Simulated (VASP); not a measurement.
# FeSi2 (P4/mmm) in VASP: single point with PBE+U

Aim: the single point of FeSi2 with PBE+U.

Everything below comes from runs of VASP 6.6.1. Logs are shortened: lines on timing, memory, paths and dates and some standing lists are left out, and cuts for length are marked.

**1. The crystal as given**

It takes space group P4/mmm (No. 123, tetragonal). The conventional cell has a = 2.684 Å, b = 2.684 Å, c = 5.128 Å, α = 90.00°, β = 90.00°, γ = 90.00°. Around Fe (site symmetry 4/mmm) lie 8 Si at 2.35 Å and 4 Fe at 2.68 Å. Around Si (site symmetry 4mm) lie 4 Fe at 2.35 Å and 5 Si at 2.36 to 2.68 Å.

**2. Single point, PBE+U, collinear spin, typed start**

The input, INCAR:

```
ALGO = Normal
EDIFF = 1E-7
ENCUT = 520
GGA = PE
ISIF = 2
ISMEAR = 0
ISPIN = 2
LASPH = T
LCHARG = F
LDAU = T
LDAUJ = 0 0
LDAUL = 2 -1
LDAUPRINT = 1
LDAUTYPE = 2
LDAUU = 2.9 0
LMAXMIX = 4
LORBIT = 11
LREAL = F
LWAVE = F
MAGMOM = 0.14 0 0
NBANDS = 19
NELM = 150
PREC = Accurate
SIGMA = 0.1
```

The input, KPOINTS:

```
Automatic mesh
0
Gamma
  1 1 1
  0.5 0.5 0
```

The input, POSCAR:

```
FeSi2
1.0
    2.6840000000      0.0000000000      0.0000000000
    0.0000000000      2.6840000000      0.0000000000
    0.0000000000      0.0000000000      5.1280000000
Fe Si
1 2
Direct
    0.0000000000      0.0000000000      0.0000000000
    0.5000000000      0.5000000000      0.2700000000
    0.5000000000      0.5000000000      0.7300000000
```

Potentials or basis: VASP PAW PBE potentials, release 64 (Fe, Si).

Command:

```
cat potpaw_PBE.64/Fe/POTCAR potpaw_PBE.64/Si/POTCAR > POTCAR
mpirun -np 1 vasp_std > vasp.out
```

OUTCAR:

```text
EDIFF = 1E-7
   ENCUT = 520
   GGA = PE
   ISIF = 2
   ISMEAR = 0
   ISPIN = 2
   LASPH = T
   LORBIT = 11
   LREAL = F
   NELM = 150
   PREC = Accurate

 ion  position               nearest neighbor table
   1  0.000  0.000  0.000-   2 2.35   3 2.35   2 2.35   3 2.35   2 2.35   3 2.35   2 2.35   3 2.35

   2  0.500  0.500  0.270-   1 2.35   1 2.35   1 2.35   1 2.35   3 2.36   3 2.77
   3  0.500  0.500  0.730-   1 2.35   1 2.35   1 2.35   1 2.35   2 2.36   2 2.77

  LATTYP: Found a simple tetragonal cell.
 ALAT       =     2.6840000000
 C/A-ratio  =     1.9105812221

  Lattice vectors:

 A1 = (   2.6840000000,   0.0000000000,   0.0000000000)
 A2 = (   0.0000000000,   2.6840000000,   0.0000000000)
 A3 = (   0.0000000000,   0.0000000000,   5.1280000000)

Analysis of symmetry for initial positions (statically):
=====================================================================
 Subroutine PRICEL returns:
 Original cell was already a primitive cell.

 Routine SETGRP: Setting up the symmetry group for a
 simple tetragonal supercell.

 Subroutine GETGRP returns: Found 16 space group operations
 (whereof 16 operations were pure point group operations)
 out of a pool of 16 trial point group operations.

The static configuration has the point symmetry D_4h.

Analysis of symmetry for dynamics (positions and initial velocities):
=====================================================================
 Subroutine PRICEL returns:
 Original cell was already a primitive cell.

 Routine SETGRP: Setting up the symmetry group for a
 simple tetragonal supercell.

 Subroutine GETGRP returns: Found 16 space group operations
 (whereof 16 operations were pure point group operations)
 out of a pool of 16 trial point group operations.

The dynamic configuration has the point symmetry D_4h.

Analysis of structural, dynamic, and magnetic symmetry:
=====================================================================
 Subroutine PRICEL returns:
 Original cell was already a primitive cell.

 Routine SETGRP: Setting up the symmetry group for a
 simple tetragonal supercell.

 Subroutine GETGRP returns: Found 16 space group operations
 (whereof 16 operations were pure point group operations)
 out of a pool of 16 trial point group operations.

The overall configuration has the point symmetry D_4h.

 Subroutine INISYM returns: Found 16 space group operations
 (whereof 16 operations are pure point group operations),
 and found     1 'primitive' translations

----------------------------------------------------------------------------------------

                                     Primitive cell

  volume of cell :      36.9414

  direct lattice vectors                    reciprocal lattice vectors
     2.684000000  0.000000000  0.000000000     0.372578241  0.000000000  0.000000000
     0.000000000  2.684000000  0.000000000     0.000000000  0.372578241  0.000000000
     0.000000000  0.000000000  5.128000000     0.000000000  0.000000000  0.195007800

  length of vectors
     2.684000000  2.684000000  5.128000000     0.372578241  0.372578241  0.195007800

  position of ions in fractional coordinates (direct lattice)
     0.000000000  0.000000000  0.000000000
     0.500000000  0.500000000  0.270000000
     0.500000000  0.500000000  0.730000000

  ion indices of the primitive-cell ions
   primitive index   ion index
                 1           1
                 2           2
                 3           3

----------------------------------------------------------------------------------------

 KPOINTS: Automatic mesh

Automatic generation of k-mesh.
[... 57 lines left out ...]
   ISMEAR =     0;   SIGMA  =   0.10  broadening in eV -4-tet -1-fermi 0-gaus
   EFERMI_NEDOS =   21; number of points for ismear=-14 and -15
   IALGO  =     38    algorithm
   IMIX   =      4    mixing-type and parameters
     AMIX     =   0.40;   BMIX     =  1.00
     AMIX_MAG =   1.60;   BMIX_MAG =  1.00
  volume/ion in A,a.u.               =      12.31        83.10
  Fermi-wavevector in a.u.,A,eV,Ry     =   1.238636  2.340683 20.874330  1.534220
  Thomas-Fermi vector in A             =   2.373153
   LORBIT       =     11    0 simple, 1 ext, 2 COOP (PROOUT), +10 PAW based schemes
 LDA+U is selected, type is set to LDAUTYPE =  2
   angular momentum for each species LDAUL =     2   -1
   U (eV)           for each species LDAUU =   2.9  0.0
   J (eV)           for each species LDAUJ =   0.0  0.0
   GGA     = PE    functional components
   LHFCALC =     F    Hartree Fock is set to
   AEXX    =    0.0000 exact exchange contribution
   IVDW    =     0    specifies the selected vdW correction
   LEPSILON=     F    determine dielectric tensor
   LRPA    =     F    only Hartree local field effects (RPA)
 spin polarized calculation
 Gauss-broadening in eV      SIGMA  =   0.10
  energy-cutoff  :      520.00
  volume of cell :       36.94
 maximum number of plane-waves:      1008
 NGX is ok and might be reduce to    20
   NGX =  9   NGY =  9   NGZ = 19

 number of electron      16.0000003 magnetization       0.0000000

atom =   1  type =  1  l = 2

 onsite density matrix

spin component  1

  0.5247 -0.0000  0.0000  0.0000 -0.0000
 -0.0000  0.6303  0.0000  0.0000 -0.0000
  0.0000  0.0000  0.7083 -0.0000  0.0000
  0.0000  0.0000 -0.0000  0.6303  0.0000
 -0.0000 -0.0000  0.0000  0.0000  0.9973

spin component  2

  0.5247 -0.0000 -0.0000 -0.0000  0.0000
 -0.0000  0.6303 -0.0000  0.0000  0.0000
 -0.0000 -0.0000  0.7083  0.0000  0.0000
 -0.0000  0.0000  0.0000  0.6303  0.0000
  0.0000  0.0000  0.0000  0.0000  0.9973

 occupancies and eigenvectors

  o =  0.5247  v =  1.0000  0.0000  0.0000  0.0000  0.0000  0.0000  0.0000  0.0000  0.0000  0.0000      0.0000  0.0000  0.0000  0.0000  0.0000  0.0000  0.0000  0.0000  0.0000  0.0000
  o =  0.5247  v =  0.0000  0.0000  0.0000  0.0000  0.0000  1.0000  0.0000  0.0000  0.0000  0.0000      0.0000  0.0000  0.0000  0.0000  0.0000  0.0000  0.0000  0.0000  0.0000  0.0000
  o =  0.6303  v =  0.0000 -0.9356 -0.0000  0.3531 -0.0000  0.0000  0.0000  0.0000  0.0000  0.0000      0.0000  0.0000  0.0000  0.0000  0.0000  0.0000  0.0000  0.0000  0.0000  0.0000
  o =  0.6303  v =  0.0000 -0.3531 -0.0000 -0.9356  0.0000  0.0000  0.0000  0.0000  0.0000  0.0000      0.0000  0.0000  0.0000  0.0000  0.0000  0.0000  0.0000  0.0000  0.0000  0.0000
  o =  0.6303  v =  0.0000  0.0000  0.0000  0.0000  0.0000  0.0000 -0.7907 -0.0000  0.6122  0.0000      0.0000  0.0000  0.0000  0.0000  0.0000  0.0000  0.0000  0.0000  0.0000  0.0000
  o =  0.6303  v =  0.0000  0.0000  0.0000  0.0000  0.0000  0.0000 -0.6122 -0.0000 -0.7907 -0.0000      0.0000  0.0000  0.0000  0.0000  0.0000  0.0000  0.0000  0.0000  0.0000  0.0000
  o =  0.7083  v =  0.0000  0.0000 -1.0000  0.0000  0.0000  0.0000  0.0000  0.0000  0.0000  0.0000      0.0000  0.0000  0.0000  0.0000  0.0000  0.0000  0.0000  0.0000  0.0000  0.0000
  o =  0.7083  v =  0.0000  0.0000  0.0000  0.0000  0.0000  0.0000  0.0000 -1.0000 -0.0000  0.0000      0.0000  0.0000  0.0000  0.0000  0.0000  0.0000  0.0000  0.0000  0.0000  0.0000
  o =  0.9973  v =  0.0000  0.0000  0.0000  0.0000  0.0000  0.0000  0.0000 -0.0000  0.0000 -1.0000      0.0000  0.0000  0.0000  0.0000  0.0000  0.0000  0.0000  0.0000  0.0000  0.0000
  o =  0.9973  v =  0.0000  0.0000  0.0000 -0.0000 -1.0000  0.0000  0.0000  0.0000  0.0000  0.0000      0.0000  0.0000  0.0000  0.0000  0.0000  0.0000  0.0000  0.0000  0.0000  0.0000

 number of electron      16.0000003 magnetization      -0.0000000

 Free energy of the ion-electron system (eV)
  ---------------------------------------------------
  ext. energy  EPLUGINS =         0.00000000
  ---------------------------------------------------
  free energy    TOTEN  =        -4.55581919 eV

  energy without entropy =       -4.55581919  energy(sigma->0) =       -4.55581919

 E-fermi :   9.5597     XC(G=0): -11.7991

 val. band max:        9.0447736373   @ k =   0.5000   0.5000   0.0000
 cond. band min:      10.6680653852   @ k =   0.5000   0.5000   0.0000
 fundamental gap:      1.6232917479
 Fermi energy:         9.5597305983

 spin component 1

 k-point     1 :       0.5000    0.5000    0.0000
  band No.  band energies     occupation
      1       2.0027      1.00000
      2       4.9181      1.00000
      3       4.9181      1.00000
      4       5.7273      1.00000
      5       5.7273      1.00000
      6       7.0950      1.00000
[... 11 lines left out ...]
     18      22.7413      0.00000
     19      26.1377      0.00000
 Fermi energy:         9.5597305983

 spin component 2

 k-point     1 :       0.5000    0.5000    0.0000
  band No.  band energies     occupation
      1       2.0027      1.00000
      2       4.9181      1.00000
      3       4.9181      1.00000
      4       5.7273      1.00000
      5       5.7273      1.00000
      6       7.0950      1.00000
[... 11 lines left out ...]
     18      22.7413      0.00000
     19      26.1377      0.00000

------------------------ aborting loop because EDIFF is reached ----------------------------------------

  FORCE on cell =-STRESS in cart. coord.  units (eV):
  Direction    XX          YY          ZZ          XY          YZ          ZX
  --------------------------------------------------------------------------------------
  -------------------------------------------------------------------------------------
  Total       29.9276179     29.9276179    -28.0445188      0.0000000     -0.0000000      0.0000000
  in kB     1297.9850607   1297.9850607  -1216.3135242      0.0000000     -0.0000000      0.0000000
  external PRESSURE =     459.8855324 kB  Pullay stress =       0.0000000 kB

 VOLUME and BASIS-vectors are now :
 -----------------------------------------------------------------------------
  energy-cutoff  :      520.00
  volume of cell :       36.94
      direct lattice vectors                 reciprocal lattice vectors
     2.684000000  0.000000000  0.000000000     0.372578241  0.000000000  0.000000000
     0.000000000  2.684000000  0.000000000     0.000000000  0.372578241  0.000000000
     0.000000000  0.000000000  5.128000000     0.000000000  0.000000000  0.195007800

 POSITION                                       TOTAL-FORCE (eV/Angst)
 -----------------------------------------------------------------------------------
      0.00000      0.00000      0.00000         0.000000      0.000000      0.000000
      1.34200      1.34200      1.38456        -0.000000      0.000000      1.662948
      1.34200      1.34200      3.74344         0.000000     -0.000000     -1.662948
 -----------------------------------------------------------------------------------
    total drift:                               -0.000000      0.000000      0.000000

  FREE ENERGIE OF THE ION-ELECTRON SYSTEM (eV)
  ---------------------------------------------------
  free  energy   TOTEN  =        -4.5558191912 eV

  energy  without entropy=       -4.5558191912  energy(sigma->0) =       -4.55581919

 total charge

# of ion       s       p       d       tot
------------------------------------------
    1        0.124   0.789   6.930   7.843
    2        0.523   1.239   0.000   1.762
    3        0.523   1.239   0.000   1.762
--------------------------------------------------
tot          1.170   3.267   6.930  11.368

 magnetization (x)

# of ion       s       p       d       tot
------------------------------------------
    1        0.000   0.000  -0.000  -0.000
    2       -0.000   0.000   0.000   0.000
    3       -0.000   0.000   0.000   0.000
--------------------------------------------------
tot         -0.000   0.000  -0.000  -0.000
```

Wall time 8.4 s (1 thread of Intel Xeon Platinum 8488C (Sapphire Rapids), shared host); peak memory 0.14 GiB.

What came out:

```yaml
Free_energy: -4.5558 eV
Pressure: 46.0 GPa
Largest_force: 1.663 eV/Å
Band_gap_on_the_k_mesh: 1.62 eV, direct
Net_moment: 0.00 μB per cell
Valence_electrons_inside_the_program's_atomic_spheres: Fe 7.84; Si 1.76
```

Forces in eV/Å, atoms in the order of the input:
```
Fe   0.000  0.000  0.000
Si   0.000  0.000  1.663
Si   0.000  0.000 -1.663
```

Eigenvalues of the final occupation matrices:
| site | spin | trace | eigenvalues |
| --- | --- | --- | --- |
| site 1 d | 1 | 3.49 | 0.52 0.63 0.63 0.71 1.00 |
| site 1 d | 2 | 3.49 | 0.52 0.63 0.63 0.71 1.00 |

Caveat: the k mesh is coarse (spacing up to 2.34 Å⁻¹), so the values aren't converged; the pressure on the cell as given is tens of GPa; the U is typed as a test and isn't derived for this compound; forces of over 1 eV/Å show positions far from the minimum, so gaps and moduli don't describe the material at rest.
